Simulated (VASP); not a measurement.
Input of a VASP 6.6.1 run:

File INCAR:

```
  PREC = Accurate
  ENCUT = 600
  EDIFF = 1E-6
  ISMEAR = 0
  SIGMA = 0.02
  LREAL = F
  LASPH = T
  NELM = 60
  ALGO = Normal
  ISIF = 3
  LWAVE = F
  LCHARG = F
  IBRION = 2
  NSW = 100
  EDIFFG = -0.005
```

File KPOINTS:

```
regular mesh
0
Gamma
  6 6 6
```

The input POSCAR:

```
RbCl
1.0
    3.7400000000      0.0000000000      0.0000000000
    0.0000000000      3.7400000000      0.0000000000
    0.0000000000      0.0000000000      3.7400000000
Rb Cl
1 1
Direct
    0.0000000000      0.0000000000      0.0000000000
    0.5000000000      0.5000000000      0.5000000000
```

Potentials or basis: VASP PAW LDA potentials, release 64 (Rb_sv, Cl).

Command:

```bash
$ cat potpaw_LDA.64/Rb_sv/POTCAR potpaw_LDA.64/Cl/POTCAR > POTCAR
$ mpirun -np 1 vasp_std > vasp.out
```

(1) Estimate the space group after relaxing (to 0.05 Å).

(2) Predict the band gap on the k mesh.

(3) Estimate the relaxed cell.

Answers

(1) Pm-3m (No. 221).

(2) 5.09 eV, indirect (least direct gap 5.17 eV).

(3) a = 3.790 Å, b = 3.790 Å, c = 3.790 Å, α = 90.00°, β = 90.00°, γ = 90.00°.

The LDA cell relaxation behind this (2 atoms in its input) took 19 s (wall time) on one MPI rank of Intel Xeon Platinum 8488C (Sapphire Rapids). The host was shared, so the time is rough.
